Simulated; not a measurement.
# LaMg: one input, then a changed one

The cell is COD entry 9008820, as deposited and not checked against the literature; nothing was relaxed.

First run: DFT, PBE, all-electron LAPW, scalar-relativistic.

Command: `dft run input.yaml --threads 1 --pin off --max-ram 2048MiB --backend cpu --events-out ev --progress --plain --runs-dir out` The run took 16 s on 1 thread of AMD EPYC 7B13 (Zen 3), with other jobs on the host, peak memory 0.37 GiB.

```yaml
crystal:
  lattice:
    - [3.965, 0.0, 0.0]
    - [0.0, 3.965, 0.0]
    - [0.0, 0.0, 3.965]
  atoms:
    - { symbol: La, position: [0.5, 0.5, 0.5] }
    - { symbol: Mg, position: [0.0, 0.0, 0.0] }
kpoints:
  mp_grid: { grid: [10, 10, 10] }
  band_path:
    path:
      - [0.0, 0.0, 0.0]
      - [0.0, 0.5, 0.0]
      - [0.5, 0.5, 0.0]
      - [0.0, 0.0, 0.0]
      - [0.5, 0.5, 0.5]
      - [0.0, 0.5, 0.0]
      - [0.5, 0.5, 0.5]
      - [0.5, 0.5, 0.0]
    npoints: 14
scf:
  occupations: { method: fermi_dirac, width: 0.08 }
hamiltonian:
  xc: pbe
  pseudopotentials: { kind: all_electron, lapw: { basis_error: 0.00025 } }
output:
  forces: true
  stress: true
  eigenvalues: true
  populations: true
  dos: { projected: true, de: 0.2, e_range: [-14, 8] }
```

Result: converged; pressure 0.07 GPa; 9 SCF iterations.

No spin–orbit coupling, which matters for the heavy atoms here.

The input is then changed:

```diff
@@ -25,4 +25,5 @@
   xc: pbe
   pseudopotentials: { kind: all_electron, lapw: { basis_error: 0.00025 } }
+  dispersion: d3bjatm
 output:
   forces: true
@@ -30,4 +31,3 @@
   eigenvalues: true
   populations: true
-  dos: { projected: true, de: 0.2, e_range: [-14, 8] }
```

Problem. Predict the outcome of the changed run.

Solution. It converged; pressure -1.44 GPa; 9 SCF iterations.

The results part of its log:

```
SCF 1 converged in 9 iterations: F = -236560.485964 eV  dr2 = 7.22e-8
the search or the solves at the SCF's close seem to have found levels that the self-consistency loop had missed (the run counts 1). By its estimate they hold 5.42e-12 electrons. The energies and the density leave them out; if the run goes on with those levels, later outputs use occupations computed again with them
NSCF: frozen V_eff on 99 k-points
SCF converged after 9 iterations
Free energy (F): -236560.485964 eV
Harris-Foulkes:  -236560.485964 eV  (|F-HF|=4.14e-8)
Internal energy: -236560.443066 eV  (E = F + TS)
E sigma→0 (E₀):  -236560.464515 eV
Entropy (-TS):   -0.042898 eV (-21.449 meV/atom)
Fermi energy:    10.161701 eV
--- Per-component energies (eV) ---
  E_band       = -2336.613178
  E_kinetic    = 252287.475469
  E_xc         = -5997.276466
  E_electrostatic = -482850.006164  (all electrons and nuclei)
  E_disp       = -0.635906  (pairwise vdW)
  E_smearing   = -0.042898  (= −TS)
  E_closure    = 0.000000  (closes the sum)
  E_atoms      = -236553.245850  (free atoms, spherical and without spin; not in F)
  Σ components = -236560.485964   (vs F -236560.485964, Δ=0.00e0)
  Basis errors (estimates in eV, not in F): energy 5.9e-5 per atom: plane waves 4.8e-5 (2.4e-5 summed), levels above the bands 9.6e-11, relativity 9.6e-9, radial functions 1.1e-5, core shells 9.5e-8; eigenvalues (radial functions only) 6.2e-7; not estimated: angular momenta, meshes, grids; target (lapw.basis_error) 2.5e-4; muffin-tin radii Mg 1.555 Å, La 1.879 Å
--- Forces (eV/Å), atoms counted from 1 ---
  atom   1  La     0.00000000    -0.00000000     0.00000000
  atom   2  Mg    -0.00000000    -0.00000000    -0.00000000
  max |Σ_I F_I| component: 5.75e-31 eV/Å
--- Stress (GPa, compression-positive) ---
       -1.444406       0.000000       0.000000
        0.000000      -1.444406       0.000000
        0.000000       0.000000      -1.444406
  P = ⅓ Tr σ = -1.4444 GPa (-14.444 kbar)
--- Band table (eV; the first three rows and the last of 56) ---
  k-point 0: bands = ["-183.2801", "-183.2801", "-183.2801", "-87.2572", "-87.2572", "-87.2572", "-87.2560", "-87.2560", "-65.3684", "-32.1262", "-32.1262", "-32.1262", "-22.7533", "-6.2283", "-6.2283", "-6.2283", "5.3651", "9.6053", "9.6053", "11.7599", "11.7599", "11.7599", "11.8323"]
  k-point 1: bands = ["-183.2801", "-183.2801", "-183.2801", "-87.2572", "-87.2572", "-87.2572", "-87.2560", "-87.2560", "-65.3684", "-32.1263", "-32.1262", "-32.1262", "-22.7500", "-6.2785", "-6.2239", "-6.2239", "5.5019", "9.6600", "9.6756", "11.7059", "11.7537", "11.7537", "11.8150"]
  k-point 2: bands = ["-183.2801", "-183.2801", "-183.2801", "-87.2572", "-87.2572", "-87.2572", "-87.2560", "-87.2560", "-65.3684", "-32.1266", "-32.1262", "-32.1262", "-22.7414", "-6.4068", "-6.2124", "-6.2124", "5.8878", "9.7515", "9.8153", "11.5899", "11.7253", "11.7253", "11.7610"]
  k-point 55: bands = ["-183.2801", "-183.2801", "-183.2801", "-87.2572", "-87.2572", "-87.2572", "-87.2560", "-87.2560", "-65.3683", "-32.1271", "-32.1271", "-32.1271", "-22.6531", "-6.5762", "-6.5762", "-6.5762", "8.6325", "8.6325", "8.6325", "10.4172", "11.8378", "11.8378", "11.8378"]
--- Löwdin populations: 2 sites ---
  site symbol       q [e]
     0     La     57.7822
     1     Mg     10.9688
  spilling = 0.003610 (of n_electrons = 69.000000)
```
